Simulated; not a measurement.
Structure: LaNbO₄ (I4_1/a) from a database of computed structures, at its r2SCAN minimum. It is tetragonal, I4_1/a (No. 88); a = 5.406 Å, c = 11.624 Å in the conventional setting, 14.16 Å³ an atom. La has 8 O at 2.51 Å; Nb has 4 O at 1.87 Å; O has 1 Nb at 1.87 Å and 2 La at 2.51 Å.

```cif
data_structure
_symmetry_space_group_name_H-M 'I4_1/a:1'
_symmetry_Int_Tables_number 88
_cell_length_a 5.4063
_cell_length_b 5.4063
_cell_length_c 11.6245
_cell_angle_alpha 90.000
_cell_angle_beta 90.000
_cell_angle_gamma 90.000
_cell_volume 339.76
loop_
_atom_site_label
_atom_site_type_symbol
_atom_site_symmetry_multiplicity
_atom_site_Wyckoff_symbol
_atom_site_fract_x
_atom_site_fract_y
_atom_site_fract_z
_atom_site_occupancy
La1 La 4 a 0.00000 0.00000 0.00000 1
Nb1 Nb 4 b 0.50000 0.50000 0.00000 1
O1 O 16 f 0.16096 0.24328 0.41406 1
```

The questions ask for values computed with an electronic-structure code on this geometry. (Simulation; no magnetic order is allowed.)

Problem. Is there a gap with r2SCAN, and of what kind?

Solution. r2SCAN gives an indirect gap of 4.67 eV, from S to k = (-0.062, 0.052, 0.458); the least direct gap is 4.76 eV at M.

Problem. What does PBE+SOC give for the gap (6×6×6 mesh)?

Solution. The PBE+SOC gap is indirect, 4.20 eV (Γ–M (0.75 of the way from Γ) to k = (-0.062, 0.052, 0.458)), below the direct gap of 4.29 eV at M. The gap differs by -0.47 eV from r2SCAN's.

Problem. What does HSE06 give for the gap (4×4×4 mesh)?

Solution. HSE06 gives an indirect gap of 5.78 eV, from S to k = (-0.062, 0.052, 0.458); the least direct gap is 5.85 eV at M. The gap differs by +1.11 eV from r2SCAN's.

Problem. How does the gap change from r2SCAN to PBE0 (4×4×4)?

Solution. PBE0 gives an indirect gap of 6.55 eV, from S to k = (-0.062, 0.052, 0.458); the least direct gap is 6.61 eV at M. The gap differs by +1.88 eV from r2SCAN's.

Problem. Relaxed again with PBEsol, is the cell stable at the zone centre, and where do its optical modes lie?

Solution. The zone-centre optical frequencies run from 79 to 792 cm⁻¹, none imaginary (the rest of the zone wasn't tested). With the long-range field the highest mode reaches 809 cm⁻¹.

Problem. What do these levels agree on?

Solution. Among these functionals the gap stays indirect.

Only the levels marked +SOC include spin-orbit coupling.

Where an edge lies off the special points, it is a point of the mesh or the k point where a search put PBE's edge or least direct gap, reused for the other functionals, whose own edges may lie a little apart.

Coordinates of k points refer to the reciprocal vectors of the primitive cell of the runs.

PBE's own run along the path (4.21 eV) came before the search for the edges and missed one, so it isn't listed.

Time and hardware: 9 timed runs behind this needed 6.8 s to 1.9 min of wall time each (median 53 s), on one NVIDIA H100 GPU, with 2 threads of AMD EPYC 7R13 (Zen 3). Among them: r2SCAN single point, 6.8 s; PBE band structure, 7.5 s; PBE relaxation, 53 s; r2SCAN relaxation, 60 s; PBE0 single point, 1.8 min; HSE06 single point, 1.9 min. Each time covers all that its run computed. The hosts were shared, and the program was a development build.
